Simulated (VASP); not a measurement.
# HgS (Cinnabar) (P3_221) in VASP: dielectric tensor with PBEsol

Aim: the dielectric tensor of HgS (Cinnabar) with PBEsol.

Everything below comes from runs of VASP 6.6.1. Logs are shortened: lines on timing, memory, paths and dates and some standing lists are left out, and cuts for length are marked.

## (1) The cell of the first run

It takes space group P3_221 (No. 154, trigonal). Conventional cell: a = 4.140 Å, b = 4.140 Å, c = 9.409 Å, α = 90.00°, β = 90.00°, γ = 120.00°. Within 3.2 Å of Hg (site symmetry 2) lie 4 S at 2.39 to 3.05 Å. S (site symmetry 2) has 4 Hg at 2.39 to 3.05 Å within 3.2 Å.

## (2) Dielectric tensor, PBEsol

Contents of INCAR:

```
SYSTEM = HgS
PREC = Accurate
ENCUT = 400
EDIFF = 1E-8
ISMEAR = 0
SIGMA = 0.01
LREAL = .False.
LASPH = .True.
NELM = 120
ALGO = Normal
ISIF = 2
LWAVE = .False.
LCHARG = .False.
GGA = PS
LEPSILON = .True.
GGA_COMPAT = .False.
```

Contents of KPOINTS:

```
Automatic mesh
0
Gamma
  6 6 3
  0 0 0
```

Contents of POSCAR:

```
HgS
1.0
    4.1402129690      0.0000000000      0.0000000000
   -2.0701064845      3.5855296082      0.0000000000
    0.0000000000      0.0000000000      9.4093059773
Hg S
3 3
Direct
    0.2893835006      0.2893835006      0.0000000000
    0.0000000000      0.7106164994      0.3333333333
    0.7106164994      0.0000000000      0.6666666667
    0.5004656409      0.5004656409      0.5000000000
    0.0000000000      0.4995343591      0.8333333333
    0.4995343591      0.0000000000      0.1666666667
```

Potentials or basis: VASP PAW PBE potentials, release 64 (Hg, S).

Started as:

```bash
cat potpaw_PBE.64/Hg/POTCAR potpaw_PBE.64/S/POTCAR > POTCAR
mpirun -np 1 vasp_std > vasp.out
```

OUTCAR:

```text
SYSTEM = HgS
   PREC = Accurate
   ENCUT = 400
   EDIFF = 1E-8
   ISMEAR = 0
   LREAL = .False.
   LASPH = .True.
   NELM = 120
   ISIF = 2
   GGA = PS
   LEPSILON = .True.

 ion  position               nearest neighbor table
   1  0.289  0.289  0.000-   6 2.39   5 2.39   6 3.05   5 3.05   5 3.27   6 3.27   2 3.76   3 3.76

   2  0.000  0.711  0.333-   6 2.39   4 2.39   6 3.05   4 3.05   6 3.27   4 3.27   1 3.76   3 3.76

   3  0.711  0.000  0.667-   5 2.39   4 2.39   5 3.05   4 3.05   5 3.27   4 3.27   1 3.76   2 3.76

   4  0.500  0.500  0.500-   3 2.39   2 2.39   3 3.05   2 3.05   2 3.27   3 3.27
   5  0.000  0.500  0.833-   3 2.39   1 2.39   3 3.05   1 3.05   3 3.27   1 3.27
   6  0.500  0.000  0.167-   2 2.39   1 2.39   2 3.05   1 3.05   2 3.27   1 3.27

  LATTYP: Found a hexagonal cell.
 ALAT       =     4.1402129690
 C/A-ratio  =     2.2726623118

  Lattice vectors:

 A1 = (   4.1402129690,   0.0000000000,   0.0000000000)
 A2 = (  -2.0701064845,   3.5855296082,   0.0000000000)
 A3 = (   0.0000000000,   0.0000000000,   9.4093059773)

Analysis of symmetry for initial positions (statically):
=====================================================================
 Subroutine PRICEL returns:
 Original cell was already a primitive cell.

 Routine SETGRP: Setting up the symmetry group for a
 hexagonal supercell.

 Subroutine GETGRP returns: Found  6 space group operations
 (whereof  2 operations were pure point group operations)
 out of a pool of 24 trial point group operations.

The static configuration has the point symmetry C_2 .
 The point group associated with its full space group is D_3 .

Analysis of symmetry for dynamics (positions and initial velocities):
=====================================================================
 Subroutine PRICEL returns:
 Original cell was already a primitive cell.

 Routine SETGRP: Setting up the symmetry group for a
 hexagonal supercell.

 Subroutine GETGRP returns: Found  6 space group operations
 (whereof  2 operations were pure point group operations)
 out of a pool of 24 trial point group operations.

The dynamic configuration has the point symmetry C_2 .
 The point group associated with its full space group is D_3 .

 Subroutine INISYM returns: Found  6 space group operations
 (whereof  2 operations are pure point group operations),
 and found     1 'primitive' translations

[... 765 lines left out ...]
    total drift:                                0.000008      0.000013      0.000000

  FREE ENERGIE OF THE ION-ELECTRON SYSTEM (eV)
  ---------------------------------------------------
  free  energy   TOTEN  =       -15.7658869684 eV

  energy  without entropy=      -15.7658869684  energy(sigma->0) =      -15.76588697

 HEAD OF MICROSCOPIC STATIC DIELECTRIC TENSOR (INDEPENDENT PARTICLE, excluding Hartree and local field effects)
 ------------------------------------------------------
           9.429827     0.000000     0.000000
           0.000000     9.429827     0.000000
           0.000000     0.000000    11.063921
 ------------------------------------------------------

 Free energy of the ion-electron system (eV)
  ---------------------------------------------------
  ---------------------------------------------------
  free energy    TOTEN  =        -3.05180671 eV

  energy without entropy =       -3.05180671

------------------------ aborting loop because EDIFF is reached ----------------------------------------

--------------------------------------- Ionic step        2  -------------------------------------------

------------------------ aborting loop because EDIFF is reached ----------------------------------------

--------------------------------------- Ionic step        3  -------------------------------------------

 Free energy of the ion-electron system (eV)
  ---------------------------------------------------
  ---------------------------------------------------
  free energy    TOTEN  =        -3.83959582 eV

  energy without entropy =       -3.83959582

------------------------ aborting loop because EDIFF is reached ----------------------------------------

 PIEZOELECTRIC TENSOR FIELD DIRECTION 3  (e Angst)
 -----------------------------------------------------------------------------
    -0.00257  0.00000  0.00000           ( -0.00000 -0.00000  0.00000)
    -0.00000 -0.00257  0.00000           ( -0.00000 -0.00000  0.00000)
     0.00000  0.00000 -0.00171           (  0.00000  0.00000 -0.00001)

 PIEZOELECTRIC TENSOR FIELD DIRECTION 3  (C/m^2)
 -----------------------------------------------------------------------------
    -0.00030  0.00000  0.00000
    -0.00000 -0.00030  0.00000
     0.00000  0.00000 -0.00020

 MACROSCOPIC STATIC DIELECTRIC TENSOR (including local field effects in DFT)
 ------------------------------------------------------
           8.476573     0.000000     0.000000
           0.000000     8.476573    -0.000000
           0.000000     0.000000    10.437331
 ------------------------------------------------------

 PIEZOELECTRIC TENSOR (including local field effects)  for field in x, y, z        (e  Angst)
          XX          YY          ZZ          XY          YZ          ZX
  --------------------------------------------------------------------------------
  x    -1.03487     1.03487    -0.00000     0.00000    -0.96192     0.00000
  y     0.00000     0.00000    -0.00000     1.03487     0.00000     0.96192
  z     0.00000    -0.00000     0.00000    -0.00000     0.00000    -0.00000

 PIEZOELECTRIC TENSOR (including local field effects)  for field in x, y, z        (C/m^2)
          XX          YY          ZZ          XY          YZ          ZX
  --------------------------------------------------------------------------------
  x    -0.11870     0.11870    -0.00000     0.00000    -0.11034     0.00000
  y     0.00000     0.00000    -0.00000     0.11870     0.00000     0.11034
  z     0.00000    -0.00000     0.00000    -0.00000     0.00000    -0.00000

 BORN EFFECTIVE CHARGES (including local field effects) (in |e|, cummulative output)
 ---------------------------------------------------------------------------------
 ion    1
    1     2.21191    -0.37241    -0.10716
    2    -0.37241     1.78189     0.06187
    3     0.38326    -0.22127     2.31550
 ion    2
    1     2.21191     0.37241     0.10716
    2     0.37241     1.78189     0.06187
    3    -0.38326    -0.22127     2.31550
 ion    3
    1     1.56688     0.00000     0.00000
    2     0.00000     2.42692    -0.12373
    3     0.00000     0.44255     2.31550
 ion    4
    1    -2.17683     0.31165    -0.18247
    2     0.31165    -1.81697     0.10535
    3    -0.21201     0.12240    -2.31550
 ion    5
    1    -2.17683    -0.31165     0.18247
    2    -0.31165    -1.81697     0.10535
    3     0.21201     0.12240    -2.31550
 ion    6
    1    -1.63704     0.00000     0.00000
    2     0.00000    -2.35676    -0.21070
    3     0.00000    -0.24480    -2.31550
```

OSZICAR:

```text
N       E                     dE             d eps       ncg     rms          rms(c)
[... 13 lines left out ...]
RMM:   6    -0.383633781211E+01   -0.29097E-02   -0.16790E-04  2354   0.680E-02    0.321E-02
RMM:   7    -0.383900196151E+01   -0.26641E-02   -0.37180E-05  2121   0.348E-02    0.743E-03
RMM:   8    -0.383946663918E+01   -0.46468E-03    0.18101E-05  2377   0.842E-03    0.317E-03
RMM:   9    -0.383954757692E+01   -0.80938E-04    0.12668E-05  2325   0.249E-03    0.895E-04
RMM:  10    -0.383960122545E+01   -0.53649E-04    0.32155E-06  2401   0.833E-04    0.167E-04
RMM:  11    -0.383959435031E+01    0.68751E-05   -0.88431E-07  2101   0.212E-04    0.642E-05
RMM:  12    -0.383959498194E+01   -0.63163E-06    0.47398E-07  1783   0.133E-04    0.272E-05
RMM:  13    -0.383959582092E+01   -0.83898E-06   -0.76645E-08   829   0.661E-05    0.745E-06
```

stdout:

```text
POSCAR found type information on POSCAR HgS
 POSCAR found :  2 types and       6 ions
 scaLAPACK will be used
 -----------------------------------------------------------------------------
|                                                                             |
|                                                                             |
|     You enforced a specific xc type in the INCAR file but a different       |
[... 28 lines left out ...]
  Direction:   1
 dielectric tensor                  component  1 :     8.477    -1.027    -0.094
 Linear response to external field, progress :
  Direction:   2
 dielectric tensor                  component  2 :    -0.000     8.477     0.000
 Linear response to external field, progress :
  Direction:   3
 dielectric tensor                  component  3 :    -0.250    -0.169    10.437
 Born effective charges drift removed
```

Wall time 14 min (1 thread of Intel Xeon Platinum 8259CL at 2.50GHz (Skylake/Cascade Lake), shared host); peak memory 0.49 GiB.

Results:

- Band gap on the k mesh: 1.26 eV, indirect (least direct gap 1.28 eV)
- Electronic dielectric tensor (diagonal): 8.48, 8.48, 10.44
- Born charges (mean of the diagonal): Hg +2.10; S -2.10 e

Electronic dielectric tensor:
```
 8.48  0.00  0.00
 0.00  8.48  0.00
 0.00  0.00 10.44
```

Born effective charge tensors (e):
atom 1, Hg
```
 2.21 -0.37 -0.11
-0.37  1.78  0.06
 0.38 -0.22  2.32
```
atom 2, Hg
```
 2.21  0.37  0.11
 0.37  1.78  0.06
-0.38 -0.22  2.32
```
atom 3, Hg
```
 1.57  0.00  0.00
 0.00  2.43 -0.12
 0.00  0.44  2.32
```
atom 4, S
```
-2.18  0.31 -0.18
 0.31 -1.82  0.11
-0.21  0.12 -2.32
```
atom 5, S
```
-2.18 -0.31  0.18
-0.31 -1.82  0.11
 0.21  0.12 -2.32
```
atom 6, S
```
-1.64  0.00  0.00
 0.00 -2.36 -0.21
 0.00 -0.24 -2.32
```

Caveat: spin-orbit coupling is left out, which moves the levels of the heavy elements.
